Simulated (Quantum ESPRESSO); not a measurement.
Crystal: TiRh.

```
Rh Ti
1.0
     3.11520    0.00000    0.00000
     0.00000    3.11520    0.00000
     0.00000    0.00000    3.11520
Rh Ti
1 1
Direct
  0.00000 0.00000 0.00000
  0.50000 0.50000 0.50000
```

The cell comes from a database or a generator and needn't be the stable form of this composition.

- Program: Quantum ESPRESSO 7.5
- Task: single point
- Functional: PBE
- Potentials or basis: SSSP 1.3 efficiency PBE
- Cutoff: 816 eV
- Density cutoff: 5987 eV
- k mesh: 9 × 9 × 9
- Occupations: fermi-dirac, width 0.05 eV
- Spin: no spin polarisation

On this cell: pressure -1.4 GPa; largest force zero by symmetry; band gap on the k mesh none (metal or under the smearing width).

The same run follows on a disturbed copy (atoms moved at random, drawn with an rms of 0.05 Å):

```
CELL_PARAMETERS angstrom
3.11520 0.00000 0.00000
0.00000 3.11520 0.00000
0.00000 0.00000 3.11520
ATOMIC_POSITIONS crystal
Rh 0.99062 0.00905 0.01545
Ti 0.50750 0.49738 0.48607
```

What does the disturbed cell give?

The energy (extrapolated to zero smearing) moves by +11.9 meV/atom; pressure -0.7 GPa; largest force 0.430 eV/Å; band gap on the k mesh none (metal or under the smearing width).

Forces on the atoms (eV/Å):
```
Rh   0.204 -0.141 -0.352
Ti  -0.204  0.141  0.352
```

Stress tensor (GPa, compression positive):
```
-0.60 -0.06 -0.15
-0.06 -0.48  0.11
-0.15  0.11 -1.10
```

Timing: of two timed runs behind this (PBE single point; inputs of 2 atoms), the shorter took 23 s of wall time and the longer 2.8 min, on one thread of Arm Neoverse V2. Launch command: `OMP_NUM_THREADS=1 pw.x -in pw.in > pw.out`. The hosts were shared with other jobs, which can slow a run.
